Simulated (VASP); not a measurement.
A run of VASP 6.6.1 is set up as follows.

Contents of INCAR:

```
ALGO     = Normal         # electronic algorithm
EDIFF    = 1E-6           # SCF threshold, eV
EDIFFG   = -0.01          # ionic threshold
ENCUT    = 600            # plane-wave cutoff, eV
GGA      = RP             # functional
IBRION   = 2              # ionic algorithm
ISIF     = 3              # what is computed and relaxed
ISMEAR   = -1             # smearing method
IVDW     = 13             # dispersion correction
LASPH    = True           # aspherical terms in the spheres
LCHARG   = False          # write CHGCAR
LREAL    = False          # projectors in reciprocal space
LWAVE    = False          # write WAVECAR
NELM     = 60             # most SCF steps
NSW      = 60             # ionic steps
PREC     = Accurate       # precision mode
SIGMA    = 0.05           # smearing width, eV
```

KPOINTS

```
k-points
0
Gamma
  6 6 6
```

POSCAR

```
Cu2O
1.0
    4.2600000000      0.0000000000      0.0000000000
    0.0000000000      4.2600000000      0.0000000000
    0.0000000000      0.0000000000      4.2600000000
Cu O
4 2
Direct
    0.7500000000      0.2500000000      0.7500000000
    0.7500000000      0.7500000000      0.2500000000
    0.2500000000      0.7500000000      0.7500000000
    0.2500000000      0.2500000000      0.2500000000
    0.5000000000      0.5000000000      0.5000000000
    0.0000000000      0.0000000000      0.0000000000
```

Potentials or basis: VASP PAW PBE potentials, release 64 (Cu, O).

The run is started by

```sh
$ cat potpaw_PBE.64/Cu/POTCAR potpaw_PBE.64/O/POTCAR > POTCAR
$ mpirun -np 1 vasp_std > vasp.out
```

Problem. Predict the space group after relaxing (to 0.05 Å).

Solution. Pn-3m (No. 224).

Problem. What does it give for the relaxed cell?

Solution. a = 4.264 Å, b = 4.264 Å, c = 4.264 Å, α = 90.00°, β = 90.00°, γ = 90.00°.

Problem. Predict the dispersion energy per atom.

Solution. -0.691 eV.

Final structure:
```
CELL_PARAMETERS angstrom
4.26382 0.00000 0.00000
0.00000 4.26382 0.00000
0.00000 0.00000 4.26382
ATOMIC_POSITIONS crystal
Cu 0.75000 0.25000 0.75000
Cu 0.75000 0.75000 0.25000
Cu 0.25000 0.75000 0.75000
Cu 0.25000 0.25000 0.25000
O 0.50000 0.50000 0.50000
O 0.00000 0.00000 0.00000
```

Run time: the RPBE+D4 cell relaxation behind this (6 atoms in its input) took 1.7 min on one MPI rank of Intel Xeon Platinum 8488C (Sapphire Rapids). The host was shared, so the time is rough.
